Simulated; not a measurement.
# Calculated field gradients at the nuclei for ZnSnN2

The cell is a computed structure from the Materials Project (it need not be an observed phase), atoms as given.

Space group Pna2_1 (No. 33); a = 5.8543, b = 6.7375, c = 5.4806 Å.

```
site  Wyckoff  site symmetry       x       y       z
  Zn       4a              1  0.5831  0.8749  0.9988
  Sn       4a              1  0.5884  0.3751  0.9993
  N9       4a              1  0.5824  0.3744  0.3784
 N13       4a              1  0.5797  0.8758  0.3736
```

One atom of each set is listed.

All values are calculated (DFT, r2SCAN, plane waves and PAW, scalar-relativistic, 500 eV cutoff, Γ-centred 5×4×5 k-points, Fermi–Dirac smearing 0.02 eV), not measured.

Conventions: |V_zz| ≥ |V_yy| ≥ |V_xx|, η = (V_xx − V_yy)/V_zz, C_Q = eQV_zz/h.

67Zn: I = 5/2, Q = 122.0 mb; 14N: I = 1, Q = 20.44 mb. Q values from Pyykkö, Mol. Phys. 116, 1328 (2018).

(1) What field gradients does the calculation give at each kind of site?

Results:

(1) 

```json
{"site": "Zn", "atoms": "4", "first shell": "4 N at 2.05–2.07 Å", "V_zz (10²¹ V/m²)": "-0.69", "η": "0.64", "C_Q (MHz)": "-2.02"}
{"site": "Sn", "atoms": "4", "first shell": "4 N at 2.06–2.08 Å", "V_zz (10²¹ V/m²)": "-2.45", "η": "0.11", "C_Q (MHz)": "–"}
{"site": "N9", "atoms": "4", "first shell": "2 Zn at 2.05–2.07 Å, 2 Sn at 2.07–2.08 Å", "V_zz (10²¹ V/m²)": "-2.94", "η": "0.81", "C_Q (MHz)": "-1.45"}
{"site": "N13", "atoms": "4", "first shell": "2 Zn at 2.05 Å, 2 Sn at 2.06–2.07 Å", "V_zz (10²¹ V/m²)": "-3.00", "η": "0.75", "C_Q (MHz)": "-1.48"}
```

Sn has no stable isotope with a ground-state quadrupole moment in the table, so no C_Q is given.

Without spin–orbit coupling (the program notes it for Sn) the gradients can shift by some per cent, and by up to a factor of two, as the program warns. With these PAW files V_zz is typically within 2 to 3 % of all-electron values, but misses above 10 % occur on Sn, Zn. With a gap of 0.5 eV on this mesh, small gradients can still move by 0.1 × 10²¹ V/m² or more as the k-mesh gets denser.

Hardware: 1 thread of Intel Xeon Processor @ 2.50GHz (Skylake/Cascade Lake) (x86_64; 62 cores open to the job, memory cap 3.0 GiB, no GPU), a shared host with a load of 0.9 a core. Wall time 4.1 min, CPU time 4 min, peak memory 1 GiB.
